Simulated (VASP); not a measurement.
Runs of VASP 6.6.1 on Al15VN16 (a cell with a defect). The cell holds a defect, 32 atoms: a = 6.220 Å, b = 6.220 Å, c = 9.960 Å, α = 90.00°, β = 90.00°, γ = 120.00°. 

```tsv
task	level	spin	U	fixed moment (μB)	cell	k mesh	mesh quality	moment (μB)	largest force (eV/Å)
single point	PBEsol+U	collinear, zero start	V d U = 3 eV	0	as given	3 × 3 × 2	coarse	0.00	(a)
single point	PBEsol+U	collinear, ferromagnetic start	V d U = 5 eV	2	as given	3 × 3 × 2	coarse	2.00	0.31
single point	PBEsol	collinear, ferromagnetic start	-	2	as given	3 × 3 × 2	coarse	2.00	0.46
single point	PBEsol+U	collinear, ferromagnetic start	V d U = 3 eV	2	as given	4 × 4 × 2	not flagged	2.00	0.02
relaxation of the atoms	PBEsol+U	collinear, ferromagnetic start	V d U = 3 eV	2	atoms relaxed from: atoms moved at random, drawn with an rms of 0.05 Å	3 × 3 × 2	coarse	2.00	0.02
single point	PBEsol+U	collinear, ferromagnetic start	V d U = 3 eV	-	as given	3 × 3 × 2	not flagged	2.01	0.02
```

Alike in all rows: potentials or basis VASP PAW PBE potentials, release 64 (V_sv, Al, N); cutoff (eV) 450; smearing gaussian 0.03 eV.

Q: Estimate the missing entries.

A: (a) 0.09.

Caveats: some runs use coarse meshes; the PAW data sets were made with another functional, which shifts forces and pressure a little; the total moment is fixed, so each spin has its own Fermi level (some runs).

Wall-clock times with 32 atoms in the input: PBEsol single point, 18 min; PBEsol+U single point (4 runs), 18 to 37 min each; PBEsol+U relaxation, 2 h. They ran on one MPI rank of Intel Xeon Platinum 8488C (Sapphire Rapids). Launch command: `mpirun -np 1 vasp_std > vasp.out`. The times give a sense of scale, and aren't a controlled comparison. The hosts were shared with other jobs.
